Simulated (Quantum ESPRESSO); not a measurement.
MnAu under changes of volume

One of the cells (16.503 Å³/atom); the others are scaled copies at fixed shape and fractional positions:

```
CELL_PARAMETERS angstrom
3.20776 0.00000 0.00000
0.00000 3.20776 0.00000
0.00000 0.00000 3.20776
ATOMIC_POSITIONS crystal
Au 0.00000 0.00000 0.00000
Mn 0.50000 0.50000 0.50000
```

The cell comes from a database or a generator and needn't be the stable form of this composition.

```yaml
Program: Quantum ESPRESSO 7.5
Functional: PBEsol
Potentials_or_basis: GBRV 1.5 PBEsol
Cutoff: 612 eV
Density_cutoff: 4898 eV
k_mesh: 8 × 8 × 8
Occupations: fermi-dirac, width 0.05 eV
Spin: collinear spin, ferromagnetic start
Starting_moments: "[0.0, 4.0] μB"
```

```tsv
volume (Å³/atom)	energy over the lowest point (meV/atom)	pressure (GPa)	moment (μB per cell)
15.513	0.00	0.9	3.92
15.843	0.91	-1.8	3.97
16.173	?	?	?
16.503	17.20	-6.1	4.09
16.834	31.30	-7.9	4.14
17.164	48.83	-9.5	4.19
17.494	69.53	-11.0	4.23
```

Q: What does the run at 16.173 Å³/atom give?

A: Energy over the lowest point 6.90 meV/atom; pressure -4.1 GPa; moment 4.03 μB per cell.

Worked out: A Birch-Murnaghan fit of order 3 (a polynomial in V^(-2/3)) to the other rows has its minimum at 15.61 Å³/atom with B0 = V·E''(V) = 123 GPa and B' = 4.7. It gives 6.87 meV/atom at 16.173 Å³/atom, against the run's 6.90, and -dE/dV = -4.0 GPa, against -4.1. A parabola through the other rows of the moment, of slope 0.169 μB per Å³/atom there, gives 4.03 μB, against the run's 4.03.

Energies are extrapolated to zero smearing.

Run times: 7 timed runs behind this (PBEsol single point; inputs of 2 atoms) took 19 to 27 s of wall time each (median 23 s), on 2 MPI ranks of Arm Neoverse V1. Launch command: `OMP_NUM_THREADS=1 mpirun -n 2 pw.x -nk 2 -in pw.in > pw.out`. The hosts were shared with other jobs.
